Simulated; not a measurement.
The system is TiSe2.

```
Se Ti
1.0
     3.53600    0.00000    0.00000
    -1.76800    3.06227    0.00000
     0.00000    0.00000    6.00400
Se Ti
2 1
Direct
  0.66667 0.33333 0.74480
  0.33333 0.66667 0.25520
  0.00000 0.00000 0.00000
```

| Item | Value |
| --- | --- |
| Program | unnamed code |
| Task | single point |
| Functional | PBE |
| Potentials or basis | built-in PAW |
| Cutoff | 420 eV (not typed: the program's choice for these potentials) |
| k mesh | 9 × 9 × 5 |
| Occupations | fermi-dirac, width 0.05 eV |
| Spin | no spin polarisation |

On this cell: pressure 1.5 GPa; largest force 0.072 eV/Å; band gap on the k mesh none (metal or under the smearing width).

The same run follows on a disturbed copy (atoms moved at random, drawn with an rms of 0.05 Å):

```
Se Ti
1.0
     3.53600    0.00000    0.00000
    -1.76800    3.06227    0.00000
     0.00000    0.00000    6.00400
Se Ti
2 1
Direct
  0.67909 0.33728 0.74300
  0.33424 0.67210 0.25542
  0.99715 0.97833 0.00430
```

Problem. What does the disturbed cell give?

Solution. The energy (extrapolated to zero smearing) moves by +7.0 meV/atom; pressure 1.5 GPa; largest force 0.488 eV/Å; band gap on the k mesh none (metal or under the smearing width).

Forces on the atoms (eV/Å):
```
Se  -0.089 -0.115  0.149
Se   0.172 -0.170  0.238
Ti  -0.084  0.285 -0.387
```

Stress tensor (GPa, compression positive):
```
 1.29 -0.27  0.92
-0.27  0.90 -0.16
 0.92 -0.16  2.16
```

Caveats: this functional lacks dispersion, which binds the layers, so the pressure and a relaxed spacing across them are unreliable (some runs).

Run times: of two timed runs behind this (PBE single point; inputs of 3 atoms), the shorter took 8.4 s of wall time and the longer 23 s, on one thread of Intel Xeon at 2.3 GHz. Launch command: `dft run input.yaml --threads 1 --pin off --max-ram 3584MiB --backend cpu --events-out ev --progress --plain --runs-dir out`. The hosts were shared, so the times are rough. The program was a development build.
